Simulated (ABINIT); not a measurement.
Crystal: AlAs.

```xyz
2
Lattice="0.0000 2.8304 2.8304 2.8304 0.0000 2.8304 2.8304 2.8304 0.0000" Properties=species:S:1:pos:R:3 pbc="T T T"
As    4.2456    4.2456    4.2456
Al    0.0000    0.0000    0.0000
```

Base run:

```yaml
Program: ABINIT 10.8.3 (patched build)
Functional: PBE
Potentials_or_basis: JTH PAW PBE v2.0
Cutoff: 408 eV
k_mesh: 8 × 8 × 8
Occupations: fermi-dirac, width 0.05 eV
Spin: no spin polarisation
```

Its results: band gap on the k mesh 1.44 eV, indirect (least direct gap 2.04 eV); pressure 2.5 GPa.

Task: The run is repeated on the same cell with these changes: spin from no spin polarisation to spin-orbit coupling, no magnetisation. What comes out?

Result: Band gap on the k mesh 1.34 eV, indirect (least direct gap 1.95 eV); pressure 2.5 GPa.

Spin-orbit coupling splits the band edges, which narrows the gap.

Wall time of the runs with 2 atoms in the input: PBE band structure, 42 s; PBE band structure with spin-orbit coupling, 3.7 min. They ran on one thread of Arm Neoverse V1. Each time covers all that its run computed. The hosts were shared, so the times are rough.
